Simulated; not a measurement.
Where the states of ZrSiTe lie

Space group P4/nmm:1 (No. 129). a = 3.697 Å, b = 3.697 Å, c = 9.508 Å, α = 90.00°, β = 90.00°, γ = 90.00°
```tsv
atom	site	symmetry	x	y	z
Zr	2c	4mm	0.5000	0.0000	0.7238
Si	2b	-4m2	0.0000	0.0000	0.5000
Te	2c	4mm	0.5000	0.0000	0.1399
```

The runs use the primitive cell with vectors (3.697, 0.000, 0.000), (0.000, 3.697, 0.000), (0.000, 0.000, 9.508) Å, to which the k mesh refers.

The structure is an experimental refinement, used without relaxation.

Spin–orbit coupling is left out, though it moves levels of the heavy atoms by tenths of an eV or more.

Computed with an electronic-structure code, DFT, PBE, all-electron LAPW, scalar-relativistic.

Sampling and basis: a Γ-centred 9×9×4 k mesh, Fermi–Dirac smearing of 0.08 eV, basis error target 1 meV/atom, no spin polarisation.

States per eV and cell, averaged over 0.6 eV, from -13.0 to 3.6 eV, with energies (bin centres) from the Fermi level; empty bins are left out. The partial columns, the largest 4 alone, are projections on Löwdin-orthogonalised atomic shells (those that the program's projection atoms carry: the occupied ones and, for some elements, an empty d or f shell; other empty shells have no column), summed over atoms of an element. Weights on diffuse s and p shells depend on that basis and aren't pure angular character.

```tsv
E (eV)	total	Zr 4d	Te 5p	Si 3p	Te 5s
-12.8	0.10	0.00	0.00	0.00	0.06
-12.2	0.82	0.02	0.03	0.01	0.56
-11.6	1.87	0.09	0.07	0.03	1.37
-11.0	3.82	0.34	0.07	0.05	3.16
-10.4	0.71	0.05	0.01	0.06	0.16
-9.8	0.77	0.06	0.01	0.16	0.06
-9.2	0.86	0.08	0.01	0.24	0.02
-8.6	0.59	0.06	0.00	0.17	0.01
-8.0	0.65	0.07	0.01	0.20	0.00
-7.4	0.79	0.10	0.01	0.23	0.00
-6.8	0.90	0.14	0.01	0.21	0.00
-6.2	0.50	0.08	0.01	0.16	0.00
-5.6	0.71	0.12	0.15	0.21	0.00
-5.0	3.98	0.59	2.31	0.57	0.05
-4.4	2.72	0.45	1.35	0.56	0.07
-3.8	3.22	0.63	1.52	0.67	0.06
-3.2	3.37	0.78	1.59	0.70	0.05
-2.6	4.98	1.24	2.13	1.24	0.07
-2.0	5.57	1.74	2.38	1.17	0.05
-1.4	5.94	2.42	1.43	1.80	0.05
-0.8	2.72	1.11	0.88	0.58	0.04
-0.2	1.13	0.54	0.27	0.24	0.01
0.4	1.83	1.10	0.27	0.30	0.03
1.0	3.55	2.58	0.33	0.26	0.06
1.6	2.57	1.70	0.26	0.16	0.04
2.2	4.76	2.83	0.70	0.56	0.03
2.8	7.80	5.01	0.72	0.80	0.12
3.4	4.64	2.54	0.51	0.37	0.12
```

Problem. Which of the resolved shells contributes most within 0.3 eV of the Fermi level?

Solution. Zr 4d, with 52 % of all states there; Si 3p follows with 22 %.

Problem. Where is the centre of the filled Zr 4d states between -14 eV and the top of the filled states?

Solution. -2.98 eV from the Fermi level.

Timing: the run behind this (6 atoms in its input) took 46 s on 2 threads (processor not recorded). The program was a development build.
